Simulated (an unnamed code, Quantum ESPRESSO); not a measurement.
**Equation of state of HfPbO3 under LDA**

```
CELL_PARAMETERS angstrom
4.15548 0.00000 0.00000
0.00000 4.15548 0.00000
0.00000 0.00000 4.15548
ATOMIC_POSITIONS crystal
Pb 0.00000 0.00000 0.00000
Hf 0.50000 0.50000 0.50000
O 0.50000 0.50000 0.00000
O 0.50000 0.00000 0.50000
O 0.00000 0.50000 0.50000
```

The cell comes from a database or a generator and needn't be the stable form of this composition.

The cell was scaled at fixed shape and fractions and run with Quantum ESPRESSO, GBRV 1.5 LDA, cutoff 612 eV; LDA, k mesh 7 × 7 × 7 on the cell of 5 atoms, fermi-dirac occupations of 0.05 eV, no spin polarisation, no spin-orbit coupling. Energies are those that the program minimises, any entropy of the smearing included.

| V (Å³/atom) | energy over the lowest row (meV/atom) |
| --- | --- |
| 13.4903 | 0.00 |
| 13.7773 | 1.22 |
| 14.0644 | 9.17 |
| 14.3514 | 23.17 |
| 14.6384 | ? |
| 14.9254 | 66.67 |
| 15.2125 | 95.10 |

Task: Fit the third-order Birch-Murnaghan form, give V0, B0 and B′, and predict the energy left open.

Result: With y = (V0/V)^(2/3), E = E0 + (9 V0 B0/16) [(y - 1)³ B′ + (y - 1)² (6 - 4y)]. Least squares through the rows shown give V0 = 13.5843 Å³/atom, E0 = -0.39 meV, B0 = 192.5 GPa (1 eV/Å³ = 160.218 GPa) and B′ = 4.43, with a largest miss of 0.02 meV. At V = 14.6384 the form with these constants gives 42.53 meV; the run gave 42.55 meV an atom. Other set-ups at this level, from all their volumes (Å³/atom, GPa): unnamed code, all-electron LAPW, scalar-relativistic: V0 13.627, B0 189.5.

Wall time of the runs with 5 atoms in the input: LDA equation of state in the unnamed code, 4.9 min on 4 threads of Intel Xeon at 2.5 GHz (Skylake/Cascade Lake). The hosts were shared with other jobs. The unnamed code was a development build. The version of Quantum ESPRESSO was 7.5.
